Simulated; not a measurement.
**Rb4CdBr6: do the settings matter for the field gradients?**

Cell: a COD entry.

Space group R-3c:H (No. 167); a = 13.0330, c = 16.2680 Å, γ = 120.00°.

| site | Wyckoff | site symmetry | x | y | z |
| --- | --- | --- | --- | --- | --- |
| Rb1 | 6a | 32 | 0.0000 | 0.0000 | 0.2500 |
| Rb3 | 18e | .2 | 0.0426 | 0.3333 | 0.5833 |
| Cd | 6b | -3. | 0.0000 | 0.0000 | 0.0000 |
| Br | 36f | 1 | 0.8554 | 0.3635 | 0.4325 |

One atom of each set is listed; the run and its k-mesh use a cell of 22 atoms with edges of 9.27, 9.27, 9.27 Å.

Reference run. All values are calculated (DFT, PBE, plane waves and PAW, scalar-relativistic, 420 eV cutoff, Γ-centred 3×3×3 k-points, Fermi–Dirac smearing 0.02 eV), not measured.

(1) The input is changed as follows: `total_charge`: not typed → 1; `kpoints.mp_grid.shift`: not typed → [0.5, 0.5, 0.5]. What happens to V_zz (10²¹ V/m²) and η?

Results:

(1) 

```json
{"site": "Rb1", "V_zz reference": "-4.68", "η reference": "0.00", "V_zz changed": "-4.36", "η changed": "0.00"}
{"site": "Rb3", "V_zz reference": "-2.51", "η reference": "0.07", "V_zz changed": "-2.44", "η changed": "0.04"}
{"site": "Cd", "V_zz reference": "-0.067", "η reference": "0.00", "V_zz changed": "-0.014", "η changed": "0.00"}
{"site": "Br", "V_zz reference": "14.65", "η reference": "0.14", "V_zz changed": "19.90", "η changed": "0.03"}
```

The largest change of V_zz is on Br, from 14.65 to 19.90. In per cent, |V_zz| changes by -7 to -3 on Rb, +36 on Br (all sites that start above 2). The changed cell holds a charge of +1 on a uniform background, so it isn't the neutral crystal. It has an odd number of electrons and no spin polarisation, so the extra carrier is shared by both spins and spread out, where a real one carries spin and can localise. The gap no longer holds the Fermi energy in the changed run, so its gradients also hang on the k-mesh and the smearing. SCF iterations: 7 and 9.

On the reference run: Without spin–orbit coupling (the program notes it for Cd and Rb) the gradients can shift by some per cent, and by up to a factor of two, as the program warns.

Run times: two timed runs behind this (inputs of 22 atoms) took 77 s of wall time each, on one thread of Arm Neoverse V1. Launch command: `dft run input.yaml --threads 1 --pin off --max-ram 3072MiB --backend cpu --events-out ev --progress --plain --runs-dir out`. The hosts were shared, so the times are rough. The program was a development build.
